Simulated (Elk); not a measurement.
# CeSb: Fourier components of the all-electron density

```yaml
crystal:
  lattice:
    - [4.07187, 0.00000, 0.00000]
    - [0.00000, 4.07187, 0.00000]
    - [0.00000, 0.00000, 3.37925]
  atoms:
    - { symbol: Ce, position: [0.00000, 0.00000, 0.00000] }
    - { symbol: Sb, position: [0.50000, 0.50000, 0.50000] }
```

Atoms are numbered in the order listed.

Structure from Materials Project entry mp-21140 (possibly hypothetical), not relaxed further.

Semilocal functionals without a Hubbard term describe localised f shells poorly; where the shell is localised, the real material differs.

Runs of this kind can end on a higher state of the open shell or of the magnetic order, so this needn't be the ground state of the method.

Spin–orbit coupling is left out, though it moves levels of the heavy atoms by tenths of an eV or more.

Computed with DFT, PBE, all-electron APW+lo, Dirac cores, scalar-relativistic bands (Elk 11.2.3 with local patches).

Settings: a Γ-centred 7×7×9 k mesh, Fermi–Dirac smearing of 0.0816 eV, R·Kmax = 8 on the mean sphere radius, lmax = 10, spin-polarised from start moments Ce1 up, ending with a cell moment of 1.04 μB; no run of a second program bears this one out, and levels, gaps and moments can depend on Elk's basis and start.

|F| is in electrons for the cell listed above (2 atoms), for atoms at rest (no thermal factor, no anomalous dispersion); h k l refer to that cell's reciprocal vectors, one member of each set of equal d and |F|.

```tsv
h k l	count	d (Å)	sin θ/λ (1/Å)	F modulus (e)
1 0 0	4	4.0719	0.123	5.72
0 0 1	2	3.3793	0.148	5.36
1 -1 0	4	2.8792	0.174	90.56
0 1 -1	8	2.6004	0.192	88.06
1 1 -1	8	2.1916	0.228	5.14
0 2 0	4	2.0359	0.246	81.51
1 -2 0	8	1.8210	0.275	4.91
2 0 1	8	1.7439	0.287	?
0 0 2	2	1.6896	0.296	76.04
1 2 -1	16	1.6031	0.312	74.26
0 1 2	8	1.5606	0.320	4.56
1 -1 2	8	1.4572	0.343	71.15
2 -2 0	4	1.4396	0.347	70.77
0 3 0	4	1.3573	0.368	4.43
2 2 -1	8	1.3244	0.378	4.37
0 2 2	8	1.3002	0.385	67.26
3 1 0	8	1.2876	0.388	66.92
0 3 -1	8	1.2595	0.397	66.15
1 2 -2	16	1.2386	0.404	4.35
3 1 -1	16	1.2032	0.416	4.37
3 -2 0	8	1.1293	0.443	?
0 0 3	2	1.1264	0.444	4.44
2 -2 2	8	1.0958	0.456	?
0 1 -3	8	1.0856	0.461	60.93
3 2 -1	16	1.0711	0.467	60.41
3 0 -2	8	1.0582	0.473	4.37
1 1 -3	8	1.0490	0.477	4.38
1 3 -2	16	1.0241	0.488	58.81
4 0 0	4	1.0180	0.491	58.61
4 1 0	8	0.9876	0.506	4.35
```

Fill in the row 3 -2 0.

|F| = 4.37 e.

Fill in the row 2 0 1.

|F| = 4.76 e.

Fill in the row 2 -2 2.

|F| = 61.19 e.

What is F(000)?

The number of electrons in the cell, 109.

Time and hardware: the Elk run behind this (2 atoms in its input) took 3 min (wall time) on one thread (processor not recorded).
